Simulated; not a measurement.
Phonons of LaMg (Pm-3m)

```xyz
2
Lattice="3.9111 0.0000 0.0000 0.0000 3.9111 0.0000 0.0000 0.0000 3.9111" Properties=species:S:1:pos:R:3 pbc="T T T"
La    1.9555    1.9555    1.9555
Mg    0.0000    0.0000    0.0000
```

Conventional cell: a = 3.911 Å, b = 3.911 Å, c = 3.911 Å, α = 90.00°, β = 90.00°, γ = 90.00°. La (atom 1) is surrounded by 8 Mg at 3.39 Å. Mg (atom 2) has 8 La at 3.39 Å as nearest neighbours.

Unless marked otherwise, the numbers come from PBEsol, all-electron LAPW, scalar-relativistic. k mesh 10×10×10, Fermi-Dirac smearing of 0.100 eV, basis error target 1 meV/atom. The cell was relaxed by PAW under this functional, which moved its volume by -4 % from the database entry's.

Atoms are displaced by 0.01 Å in the smallest supercells that hold the wave vectors of a 2×2×2 mesh. Negative values stand for unstable modes.

(1) What are the phonon energies at the solved wave vectors, in THz?

(2) Is the structure dynamically stable at these wave vectors?

(3) How do the optical zone-centre modes decompose, and which are active?

(4) How well do frozen-core PAW files reproduce these all-electron values?

(5) The cell is scaled evenly to 58.929 and 60.724 Å³ (from 59.827), with free atoms relaxed and the shape held. What are the mode Grüneisen parameters γ = −d ln ω/d ln V?

Results:

(1) 

| q | point | modes (THz) |
| --- | --- | --- |
| 0.000 0.000 0.000 | Gamma | 6.08 (×3) |
| 0.500 0.000 0.000 | X | 2.44, 2.57 (×2), 5.06, 5.82 (×2) |
| 0.500 0.500 0.000 | M | 1.05 (×2), 2.18, 5.63 (×2), 6.04 |
| 0.500 0.500 0.500 | R | 3.41 (×3), 5.41 (×3) |

(2) Yes, no mode is unstable there; wave vectors off this mesh aren't tested.

(3) Point group m-3m: Γ_opt = T1u.

| label | THz | activity | mostly |
| --- | --- | --- | --- |
| T1u | 6.08 | IR | Mg (85 %) |

In a metal the activity is that of symmetry alone; free carriers screen the infrared modes.

(4) With a cutoff of 420 eV and displacements of 0.0025 Å, the r.m.s. difference over the modes is 0.1 cm⁻¹; the largest difference is 168.5 (PAW) against 168.7 cm⁻¹ (LAPW).

(5) For the highest mode, 206.8 cm⁻¹ in the small cell and 198.6 in the large one give γ ≈ 1.35. From the change of the dynamical matrix on each mode:

| point | cm⁻¹ | γ |
| --- | --- | --- |
| Gamma | 202.7 | 1.34 |
| X | 81.4 | 1.43 |
| X | 85.7 | 1.07 |
| X | 168.7 | 1.35 |
| X | 194.2 | 1.15 |
| M | 35.1 | -2.19 |
| M | 72.7 | 1.14 |
| M | 187.9 | 1.59 |
| M | 201.5 | 1.16 |
| R | 113.8 | 1.21 |
| R | 180.4 | 1.44 |

Weighted by the modes' heat capacities at 300 K, the mean on this mesh is 0.80; it moves with the q mesh, and a coarse one overweights the zone boundary. Rows under −0.05 (1 here) are modes that soften under compression and pull towards negative thermal expansion.

Limits of these numbers: responses of metals move with mesh and smearing; the frozen-core PAW files of the compared runs were fitted under PBE, their cores solved anew for this functional.

Time and hardware: of two of the runs behind this (PBEsol phonon), the shorter took 4.7 min of wall time and the longer 14 min, on one thread of Arm Neoverse V1. Launch command: `dft run input.yaml --threads 1 --pin off --max-ram 3072MiB --backend cpu --events-out ev --progress --plain --runs-dir out`. The hosts were shared, so the times are rough. The program was a development build.
